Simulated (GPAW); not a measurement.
Runs of GPAW 26.7.0 on Ga2AsP. It takes space group R3m (No. 160, trigonal). The conventional cell has a = 3.930 Å, b = 3.930 Å, c = 19.252 Å, α = 90.00°, β = 90.00°, γ = 120.00°. Around As (site symmetry 3m) lie 4 Ga at 2.42 to 2.45 Å. Ga (site symmetry 3m) has 1 P at 2.36 Å and 3 As at 2.42 Å as nearest neighbours. Ga (site symmetry 3m) is surrounded by 3 P at 2.39 Å and 1 As at 2.45 Å. P (site symmetry 3m) is surrounded by 4 Ga at 2.36 to 2.39 Å. The cell comes from a database or a generator and needn't be the stable form of this composition.

```tsv
task	level	potentials or basis	k mesh	cutoff (eV)	maxiter	convergence	band path	band points	mesh quality	gap on the mesh (eV)	pressure (GPa)	largest force (eV/Å)
single point	LDA	the program's PAW data sets (release 1.2.1) made for this functional, pw	6 × 6 × 6	450	120	default	-	-	not flagged	0.86	-1.1	0.06
band structure	PBEsol	PAW data sets generated in the run's folder for this functional, pw	5 × 5 × 5	600	150	-	GLB1,BZGX,QFP1Z,LP	60	not flagged	0.98	1.1	0.06
single point	PBEsol	PAW data sets generated in the run's folder for this functional, pw	8 × 8 × 8	600	150	-	-	-	not flagged	0.98	1.1	0.06
band structure	LDA	the program's PAW data sets (release 1.2.1) made for this functional, pw	5 × 5 × 5	600	150	-	GLB1,BZGX,QFP1Z,LP	60	not flagged	0.86	-1.1	0.06
band structure	r2SCAN	GPAW PAW data sets (gpaw-data 1.2.1), pw	5 × 5 × 5	600	150	-	GLB1,BZGX,QFP1Z,LP	60	not flagged	1.49	(a)	0.07
```

Alike in all rows: no spin polarisation; cell as given; smearing fermi-dirac 0.05 eV.

Task: Estimate the missing entries.

Result: (a) 0.9.

Caveats: the cutoff is short for stress and forces, so pressures can be off by a GPa or more (some runs); the PAW data sets were made with another functional, which shifts forces and pressure a little (some runs).

A k mesh can miss the band edges, and the runs leave out spin-orbit coupling on As, Ga.

Not every run made on this cell is shown here.

Wall times with 4 atoms in the input: LDA single point, 42 s; LDA band structure, 2.2 min; PBEsol band structure, 2.4 min; PBEsol single point, 2.6 min; r2SCAN band structure, 8.6 min. They ran on one thread of various Arm Neoverse and Intel Xeon processors. This isn't a like-for-like benchmark. The hosts were shared with other jobs, which can slow a run.
